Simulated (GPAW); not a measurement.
# MgSe (P6_3mc) in GPAW: reference runs

Aim: a first look at MgSe with PBE, on the cell as given and on a disturbed one.

Program: GPAW 26.7.0. These are calculated values, not measurements. Logs are shortened: lines on timing, memory, paths and dates and some standing lists are left out, and cuts for length are marked. The log counts tension as positive stress, the text compression.

## Step 1: The structure

Symmetry: P6_3mc, No. 186, hexagonal system. Conventional cell: a = 4.221 Å, b = 4.221 Å, c = 6.817 Å, α = 90.00°, β = 90.00°, γ = 120.00°. Around Se (site symmetry 3m) lie 4 Mg at 2.57 to 2.58 Å. Mg (site symmetry 3m) has 4 Se at 2.57 to 2.58 Å as nearest neighbours.

The cell comes from a database or a generator and needn't be the stable form of this composition.

## Step 2: Single point, PBE

File run.py:

```python
from ase import Atoms
from ase.dft.bandgap import bandgap
from ase.io import write
from ase.units import Bohr, GPa
from gpaw import GPAW, PW
from gpaw.elf import elf_from_dft_calculation

atoms = Atoms(['Se', 'Se', 'Mg', 'Mg'],
              cell=[[4.2214672133, 0.0, 0.0],
                    [-2.1107336067, 3.655897848, 0.0],
                    [0.0, 0.0, 6.81671783]],
              scaled_positions=[[0.3333333333, 0.6666666667, 0.37668776],
                                [0.6666666667, 0.3333333333, 0.87668776],
                                [0.3333333333, 0.6666666667, 0.99831224],
                                [0.6666666667, 0.3333333333, 0.49831224]],
              pbc=True)

calc = GPAW(mode=PW(800),
            xc='PBE',
            kpts={'size': (7, 7, 4), 'gamma': True},
            occupations={'name': 'fermi-dirac', 'width': 0.05},
            nbands=28,
            convergence={'density': 1e-05, 'energy': 1e-05},
            maxiter=150,
            txt='gpaw.txt')
atoms.calc = calc
energy = atoms.get_potential_energy()
forces = atoms.get_forces()
stress = atoms.get_stress()
calc.write('gs.gpw')
write('result.traj', atoms)
print(f'Energy: {energy:.6f} eV')
print('Forces (eV/A):')
print(forces.round(4))
print('Stress (GPa):', (stress / GPa).round(3))
print('Fermi level:', round(calc.get_fermi_level(), 4), 'eV')
print(f'Gap: {bandgap(calc)[0]:.4f} eV, direct: {bandgap(calc, direct=True)[0]:.4f} eV')

# fields on the real-space grid
write('density.cube', atoms, data=calc.get_pseudo_density() * Bohr**3)
write('potential.cube', atoms, data=calc.get_electrostatic_potential())
write('elf.cube', atoms, data=elf_from_dft_calculation(calc).data)
```

Potentials or basis: GPAW PAW data sets (gpaw-data 1.2.1), pw.

On the command line:

```
> OMP_NUM_THREADS=1 python run.py
```

gpaw.txt:

```text
__  _  _
 | _ |_)|_||  |
 |__||  | ||/\| - 26.7.0

Input parameters:
  mode=PW(ecut=800.0),
  convergence={'density': 1e-05, 'energy': 1e-05},
  kpts=MonkhorstPack(size=(7, 7, 4), gamma=True),
  maxiter=150,
  nbands=28,
  occupations=Occupations(name='fermi-dirac', width=0.05),
  xc=XC(name='PBE')

Diagonalizing LCAO Hamiltonian
Converting LCAO to pw mode

        Mg
            Se

            Mg
        Se

Atoms  # Å, Bohr magnetons
|   | symbol |         x |        y |        z |    initial magnetic moments |
|---|--------|-----------|----------|----------|-----------------------------|
| 0 |     Se | -0.000000 | 2.437265 | 2.567774 | ( 0.0000,  0.0000,  0.0000) |
| 1 |     Se |  2.110734 | 1.218633 | 5.976133 | ( 0.0000,  0.0000,  0.0000) |
| 2 |     Mg | -0.000000 | 2.437265 | 6.805213 | ( 0.0000,  0.0000,  0.0000) |
| 3 |     Mg |  2.110734 | 1.218633 | 3.396854 | ( 0.0000,  0.0000,  0.0000) |

Unit cell  # Å
| periodic |         x |        y |        z |  lengths |     angles |
|----------|-----------|----------|----------|----------|------------|
|      yes |  4.221467 | 0.000000 | 0.000000 | 4.221467 |  90.000000 |
|      yes | -2.110734 | 3.655898 | 0.000000 | 4.221467 |  90.000000 |
|      yes |  0.000000 | 0.000000 | 6.816718 | 6.816718 | 120.000000 |

Number of symmetries: 6
Symmetry operations  # r_c * U_cc + t_c -> r_c
|   | kind |            matrix            |
|---|------|------------------------------|
| 0 |  σ   |  1, 1, 0,  0,-1, 0,  0, 0, 1 |
| 1 |  E   |  1, 0, 0,  0, 1, 0,  0, 0, 1 |
| 2 |  C3  |  0, 1, 0, -1,-1, 0,  0, 0, 1 |
| 3 |  σ   |  0,-1, 0, -1, 0, 0,  0, 0, 1 |
| 4 |  σ   | -1, 0, 0,  1, 1, 0,  0, 0, 1 |
| 5 |  C3  | -1,-1, 0,  1, 0, 0,  0, 0, 1 |

BZ-sampling:
  Number of BZ points: 196
  Number of IBZ points: 28

  Monkhorst-Pack size: [7, 7, 4]
  Monkhorst-Pack shift: [0.0, 0.0, 0.125]

K-points  # in reciprocal-cell coordinates
|     |                                coordinates |     weight |
|-----|--------------------------------------------|------------|
|   0 | (  0.00000000,   0.00000000,   0.00000000) | 0.00510204 |
|   1 | (  0.00000000,   0.00000000,   0.25000000) | 0.01020408 |
|   2 | (  0.00000000,   0.00000000,   0.50000000) | 0.00510204 |
|   3 | (  0.14285714,   0.00000000,  -0.25000000) | 0.03061224 |
|   4 | (  0.14285714,   0.00000000,   0.00000000) | 0.03061224 |
|   5 | (  0.14285714,   0.00000000,   0.25000000) | 0.03061224 |
|   6 | (  0.14285714,   0.00000000,   0.50000000) | 0.03061224 |
|   7 | (  0.28571429,  -0.14285714,   0.00000000) | 0.03061224 |
|   8 | (  0.28571429,  -0.14285714,   0.25000000) | 0.06122449 |
|   9 | (  0.28571429,  -0.14285714,   0.50000000) | 0.03061224 |
| ... |                                            |            |
|  27 | (  0.42857143,   0.42857143,   0.50000000) | 0.03061224 |

Plane wave coefficients: 5425
Cutoff: 800.0 eV

Spin-components: 1 (collinear spins)
Bands:           28
Projectors:      20
Spin-degeneracy: 2
Datatype:        complex128

Parallelization:
  kpt:    1
  domain: 1
  band:   1

Density:
  Valence electrons: 32.0
  Components: 1
  Grid points: [28 28 45]
  Charge: 0.0  # |e|

Potential:
  Grid points: [28 28 45]

species:
  Se:
    name:    Selenium
    Z:       34.0
    valence: 6
    core:    28
    charge:  0.0  # [|e|]
    compensation charges:
      type: gauss
      rc: 0.27  # [Å]
      lmax: 2
    cutoffs:
      filter: 1.77  # [Å]
      core: 2.67  # [Å]
    projectors
    | kind |    occ | energy [eV] | rcut [Å] |
    |------|--------|-------------|----------|
    |   4s |  2.000 |     -17.277 |    0.847 |
    |   4p |  4.000 |      -6.512 |    1.005 |
    |    s |        |       9.935 |    0.847 |
    |    p |        |      20.699 |    1.005 |
    |    d |        |       0.000 |    0.847 |

    Using partial waves for Se as LCAO basis

  Mg:
    name:    Magnesium
    Z:       12.0
    valence: 10
    core:    2
    charge:  0.0  # [|e|]
    compensation charges:
      type: gauss
      rc: 0.33  # [Å]
      lmax: 2
    cutoffs:
      filter: 1.86  # [Å]
      core: 0.54  # [Å]
    projectors
    | kind |    occ | energy [eV] | rcut [Å] |
    |------|--------|-------------|----------|
    |   2s |  2.000 |     -79.840 |    1.090 |
    |   3s |  2.000 |      -4.705 |    1.090 |
    |   2p |  6.000 |     -46.613 |    1.085 |
    |   3p |  0.000 |      -1.330 |    1.085 |
    |    d |        |       0.000 |    1.037 |

    Using partial waves for Mg as LCAO basis

Reference energy: -143106.354038  # eV

eigensolver:
  PPCG
  Converge bands: occupied
  niter=2

density mixing:
  MSR1-Mixer
  Pratt-step length: 0.05
  Maximum mixing coefficient: 0.75
  Old densities: 10
  SVD Regularization: 0.005
  Good broyden scale: 1.0
  Trust region scale: 1.0
  Backstep threshold: 4.0
  History deletion threshold: 6.0
  Fourier metric: weight=20.0, sigma=0.015

occupation numbers:
  Fermi-Dirac:
    width: 0.0500  # eV

poisson solver:
  ecut: 6400.0  # eV

xc functional:
  name: PBE with 2 nearest neighbor stencil

convergence criteria:
- Maximum integral of absolute [dens]ity change: 1e-05 electrons / valence electron
- Maximum [total energy] change in last 3 cyles: 1e-05 eV / valence electron
- Maximum integral of absolute [eigenst]ate change: 4e-08 eV^2 / valence electron
maximum number of iterations: 150

SCF iterations
|iter     | |      energy | eigst |  dens |
|---------|-|-------------|-------|-------|
|iter:   1| |  -15.757293 | +0.13 |       |
|iter:   2| |  -15.651562 | -1.81 | -1.11 |
|iter:   3| |  -15.245654 | -1.46 | -1.15 |
|iter:   4| |  -15.260526 | -3.05 | -1.77 |
|iter:   5| |  -15.263867 | -3.41 | -2.20 |
|iter:   6| |  -15.263915 | -5.20 | -3.25 |
|iter:   7| |  -15.263923c| -6.20 | -3.66 |
|iter:   8| |  -15.263923c| -7.30 | -4.56 |
|iter:   9| |  -15.263923c| -7.55c| -5.07c|

Converged in 9 steps
Energy contributions relative to reference atoms: (reference = -143106.354038)

Energy contributions:
  Kinetic:          20.041970
  Coulomb:         -17.914019
  Zero:             -0.090346
  External:          0.000000
  Xc:              -17.301529
  Entropy:          -0.000000
  Spinorbit:         0.000000
  ----------------------------
  Free energy:     -15.263923
  Extrapolated:    -15.263923

dipole moment: (0.000014, 0.000028, 13.585792)  # |e|*Ang

Fermi level: 3.041
Eigenvalues  # (at kpt = [0.000, 0.000, 0.000])
| band index |      eig [eV] | occ [0-2] |
|------------|---------------|-----------|
|          0 |       -72.500 |     2.000 |
|        ... |               |           |
|          8 |        -9.597 |     2.000 |
|          9 |        -9.016 |     2.000 |
|         10 |        -1.185 |     2.000 |
|         11 |         1.562 |     2.000 |
|         12 |         1.562 |     2.000 |
|         13 |         2.000 |     2.000 |
[... 8 lines left out ...]
|         22 |         9.896 |     0.000 |
|         23 |        10.812 |     0.000 |
|        ... |               |           |
|         27 |        12.861 |     0.000 |

Gap: 2.676 eV
Transition (v -> c):
  (s=0, k=0, n=15, [0.00, 0.00, 0.00]) -> (s=0, k=0, n=16, [0.00, 0.00, 0.00])
No difference between direct/indirect transitions

Forces  # eV/Ang
|        x |        y |        z |
|----------|----------|----------|
| -0.00000 |  0.00000 |  0.01063 |  # Se   0
| -0.00000 |  0.00000 |  0.01066 |  # Se   1
|  0.00000 |  0.00000 | -0.01060 |  # Mg   2
|  0.00000 | -0.00000 | -0.01067 |  # Mg   3

Stress tensor  # eV/Ang^3
|         x |         y |         z |
|-----------|-----------|-----------|
| -0.007007 | -0.000000 |  0.000000 |
| -0.000000 | -0.007007 |  0.000000 |
|  0.000000 |  0.000000 | -0.006827 |

# Writing to gs.gpw (mode='')
```

Wall time 60 s (1 thread of Arm Neoverse V2, shared host); peak memory 0.29 GiB.

Results:

- Free energy: -15.2639 eV
- Pressure: 1.1 GPa
- Largest force: 0.011 eV/Å
- Band gap on the k mesh: 2.68 eV, direct

Forces on the atoms (eV/Å):
```
Se   0.000  0.000  0.011
Se   0.000  0.000  0.011
Mg   0.000  0.000 -0.011
Mg   0.000  0.000 -0.011
```

Levels at points of the mesh, in eV from the valence-band top:
| k point | band 13 | band 14 | band 15 | band 16 | band 17 | band 18 | band 19 | band 20 |
| --- | --- | --- | --- | --- | --- | --- | --- | --- |
| (0.00, 0.00, 0.00) | -0.50 | -0.06 | -0.06 | 0.00 | 2.68 | 3.94 | 6.81 | 6.81 |
| (0.00, 0.00, 0.50) | -0.29 | -0.29 | -0.29 | -0.29 | 4.19 | 4.19 | 6.99 | 6.99 |

Expect the measured gap to be larger: semilocal functionals such as PBE lack the derivative discontinuity.

## Step 3: Single point, PBE (atoms moved at random, drawn with an rms of 0.05 Å)

File run.py:

```python
from ase import Atoms
from ase.dft.bandgap import bandgap
from ase.io import write
from ase.units import GPa
from gpaw import GPAW, PW

atoms = Atoms(['Se', 'Se', 'Mg', 'Mg'],
              cell=[[4.2214672133, 0.0, 0.0],
                    [-2.1107336067, 3.655897848, 0.0],
                    [0.0, 0.0, 6.81671783]],
              scaled_positions=[[0.326858, 0.668967, 0.375195],
                                [0.659413, 0.323758, 0.871267],
                                [0.327806, 0.663108, 0.997355],
                                [0.67157, 0.341181, 0.500938]],
              pbc=True)

calc = GPAW(mode=PW(800),
            xc='PBE',
            kpts={'size': (7, 7, 4), 'gamma': True},
            occupations={'name': 'fermi-dirac', 'width': 0.05},
            nbands=28,
            convergence={'density': 1e-05, 'energy': 1e-05},
            maxiter=150,
            txt='gpaw.txt')
atoms.calc = calc
energy = atoms.get_potential_energy()
forces = atoms.get_forces()
stress = atoms.get_stress()
calc.write('gs.gpw')
write('result.traj', atoms)
print(f'Energy: {energy:.6f} eV')
print('Forces (eV/A):')
print(forces.round(4))
print('Stress (GPa):', (stress / GPa).round(3))
print('Fermi level:', round(calc.get_fermi_level(), 4), 'eV')
print(f'Gap: {bandgap(calc)[0]:.4f} eV, direct: {bandgap(calc, direct=True)[0]:.4f} eV')
```

Potentials or basis: GPAW PAW data sets (gpaw-data 1.2.1), pw.

On the command line:

```
> OMP_NUM_THREADS=1 python run.py
```

gpaw.txt:

```text
__  _  _
 | _ |_)|_||  |
 |__||  | ||/\| - 26.7.0

Input parameters:
  mode=PW(ecut=800.0),
  convergence={'density': 1e-05, 'energy': 1e-05},
  kpts=MonkhorstPack(size=(7, 7, 4), gamma=True),
  maxiter=150,
  nbands=28,
  occupations=Occupations(name='fermi-dirac', width=0.05),
  xc=XC(name='PBE')

Diagonalizing LCAO Hamiltonian
Converting LCAO to pw mode

        Mg
            Se

            Mg
        Se

Atoms  # Å, Bohr magnetons
|   | symbol |         x |        y |        z |    initial magnetic moments |
|---|--------|-----------|----------|----------|-----------------------------|
| 0 |     Se | -0.032191 | 2.445675 | 2.557598 | ( 0.0000,  0.0000,  0.0000) |
| 1 |     Se |  2.100323 | 1.183626 | 5.939181 | ( 0.0000,  0.0000,  0.0000) |
| 2 |     Mg | -0.015822 | 2.424255 | 6.798688 | ( 0.0000,  0.0000,  0.0000) |
| 3 |     Mg |  2.114869 | 1.247323 | 3.414753 | ( 0.0000,  0.0000,  0.0000) |

Unit cell  # Å
| periodic |         x |        y |        z |  lengths |     angles |
|----------|-----------|----------|----------|----------|------------|
|      yes |  4.221467 | 0.000000 | 0.000000 | 4.221467 |  90.000000 |
|      yes | -2.110734 | 3.655898 | 0.000000 | 4.221467 |  90.000000 |
|      yes |  0.000000 | 0.000000 | 6.816718 | 6.816718 | 120.000000 |

Number of symmetries: 1
Symmetry operations  # r_c * U_cc + t_c -> r_c
|   | kind |            matrix            |
|---|------|------------------------------|
| 0 |  E   |  1, 0, 0,  0, 1, 0,  0, 0, 1 |

BZ-sampling:
  Number of BZ points: 196
  Number of IBZ points: 99

  Monkhorst-Pack size: [7, 7, 4]
  Monkhorst-Pack shift: [0.0, 0.0, 0.125]

K-points  # in reciprocal-cell coordinates
|     |                                coordinates |     weight |
|-----|--------------------------------------------|------------|
|   0 | (  0.00000000,   0.00000000,   0.00000000) | 0.00510204 |
|   1 | (  0.00000000,   0.00000000,   0.25000000) | 0.01020408 |
|   2 | (  0.00000000,   0.00000000,   0.50000000) | 0.00510204 |
|   3 | (  0.00000000,   0.14285714,  -0.25000000) | 0.01020408 |
|   4 | (  0.00000000,   0.14285714,   0.00000000) | 0.01020408 |
|   5 | (  0.00000000,   0.14285714,   0.25000000) | 0.01020408 |
|   6 | (  0.00000000,   0.14285714,   0.50000000) | 0.01020408 |
|   7 | (  0.00000000,   0.28571429,  -0.25000000) | 0.01020408 |
|   8 | (  0.00000000,   0.28571429,   0.00000000) | 0.01020408 |
|   9 | (  0.00000000,   0.28571429,   0.25000000) | 0.01020408 |
| ... |                                            |            |
|  98 | (  0.42857143,   0.42857143,   0.50000000) | 0.01020408 |

Plane wave coefficients: 5425
Cutoff: 800.0 eV

Spin-components: 1 (collinear spins)
Bands:           28
Projectors:      20
Spin-degeneracy: 2
Datatype:        complex128

Parallelization:
  kpt:    1
  domain: 1
  band:   1

Density:
  Valence electrons: 32.0
  Components: 1
  Grid points: [28 28 45]
  Charge: 0.0  # |e|

Potential:
  Grid points: [28 28 45]

species:
  Se:
    name:    Selenium
    Z:       34.0
    valence: 6
    core:    28
    charge:  0.0  # [|e|]
    compensation charges:
      type: gauss
      rc: 0.27  # [Å]
      lmax: 2
    cutoffs:
      filter: 1.77  # [Å]
      core: 2.67  # [Å]
    projectors
    | kind |    occ | energy [eV] | rcut [Å] |
    |------|--------|-------------|----------|
    |   4s |  2.000 |     -17.277 |    0.847 |
    |   4p |  4.000 |      -6.512 |    1.005 |
    |    s |        |       9.935 |    0.847 |
    |    p |        |      20.699 |    1.005 |
    |    d |        |       0.000 |    0.847 |

    Using partial waves for Se as LCAO basis

  Mg:
    name:    Magnesium
    Z:       12.0
    valence: 10
    core:    2
    charge:  0.0  # [|e|]
    compensation charges:
      type: gauss
      rc: 0.33  # [Å]
      lmax: 2
    cutoffs:
      filter: 1.86  # [Å]
      core: 0.54  # [Å]
    projectors
    | kind |    occ | energy [eV] | rcut [Å] |
    |------|--------|-------------|----------|
    |   2s |  2.000 |     -79.840 |    1.090 |
    |   3s |  2.000 |      -4.705 |    1.090 |
    |   2p |  6.000 |     -46.613 |    1.085 |
    |   3p |  0.000 |      -1.330 |    1.085 |
    |    d |        |       0.000 |    1.037 |

    Using partial waves for Mg as LCAO basis

Reference energy: -143106.354038  # eV

eigensolver:
  PPCG
  Converge bands: occupied
  niter=2

density mixing:
  MSR1-Mixer
  Pratt-step length: 0.05
  Maximum mixing coefficient: 0.75
  Old densities: 10
  SVD Regularization: 0.005
  Good broyden scale: 1.0
  Trust region scale: 1.0
  Backstep threshold: 4.0
  History deletion threshold: 6.0
  Fourier metric: weight=20.0, sigma=0.015

occupation numbers:
  Fermi-Dirac:
    width: 0.0500  # eV

poisson solver:
  ecut: 6400.0  # eV

xc functional:
  name: PBE with 2 nearest neighbor stencil

convergence criteria:
- Maximum integral of absolute [dens]ity change: 1e-05 electrons / valence electron
- Maximum [total energy] change in last 3 cyles: 1e-05 eV / valence electron
- Maximum integral of absolute [eigenst]ate change: 4e-08 eV^2 / valence electron
maximum number of iterations: 150

SCF iterations
|iter     | |      energy | eigst |  dens |
|---------|-|-------------|-------|-------|
|iter:   1| |  -15.745904 | +0.13 |       |
|iter:   2| |  -15.639562 | -1.81 | -1.11 |
|iter:   3| |  -15.231313 | -1.46 | -1.15 |
|iter:   4| |  -15.246152 | -3.04 | -1.77 |
|iter:   5| |  -15.249489 | -3.41 | -2.20 |
|iter:   6| |  -15.249538 | -5.16 | -3.25 |
|iter:   7| |  -15.249545c| -6.06 | -3.65 |
|iter:   8| |  -15.249545c| -6.77 | -4.02 |
|iter:   9| |  -15.249545c| -7.63c| -5.01c|

Converged in 9 steps
Energy contributions relative to reference atoms: (reference = -143106.354038)

Energy contributions:
  Kinetic:          20.177879
  Coulomb:         -18.021417
  Zero:             -0.090544
  External:          0.000000
  Xc:              -17.315463
  Entropy:          -0.000000
  Spinorbit:         0.000000
  ----------------------------
  Free energy:     -15.249545
  Extrapolated:    -15.249545

dipole moment: (-0.124114, -0.034753, 13.068069)  # |e|*Ang

Fermi level: 3.030
Eigenvalues  # (at kpt = [0.000, 0.000, 0.000])
| band index |      eig [eV] | occ [0-2] |
|------------|---------------|-----------|
|          0 |       -72.543 |     2.000 |
|        ... |               |           |
|          8 |        -9.600 |     2.000 |
|          9 |        -9.010 |     2.000 |
|         10 |        -1.217 |     2.000 |
|         11 |         1.549 |     2.000 |
|         12 |         1.600 |     2.000 |
|         13 |         1.990 |     2.000 |
[... 8 lines left out ...]
|         22 |         9.977 |     0.000 |
|         23 |        10.728 |     0.000 |
|        ... |               |           |
|         27 |        12.770 |     0.000 |

Gap: 2.683 eV
Transition (v -> c):
  (s=0, k=0, n=15, [0.00, 0.00, 0.00]) -> (s=0, k=0, n=16, [0.00, 0.00, 0.00])
No difference between direct/indirect transitions

Forces  # eV/Ang
|        x |        y |        z |
|----------|----------|----------|
|  0.18706 |  0.08786 |  0.00777 |  # Se   0
| -0.02610 |  0.12225 |  0.30725 |  # Se   1
|  0.01955 | -0.10328 | -0.03162 |  # Mg   2
| -0.18056 | -0.10690 | -0.28344 |  # Mg   3

Stress tensor  # eV/Ang^3
|         x |         y |         z |
|-----------|-----------|-----------|
| -0.004868 | -0.002037 |  0.001122 |
| -0.002037 | -0.005767 |  0.001557 |
|  0.001122 |  0.001557 | -0.011247 |

# Writing to gs.gpw (mode='')
```

Run time: 3.3 min. Hardware: 1 thread of Arm Neoverse V2, shared host; peak memory 0.56 GiB.

Results:

| Quantity | Value |
| --- | --- |
| Free energy | -15.2495 eV |
| Pressure | 1.2 GPa |
| Largest force | 0.353 eV/Å |
| Band gap on the k mesh | 2.68 eV, direct |

Forces on the atoms (eV/Å):
```
Se   0.187  0.088  0.008
Se  -0.026  0.122  0.307
Mg   0.020 -0.103 -0.032
Mg  -0.181 -0.107 -0.283
```

[end of part 1 of 2]
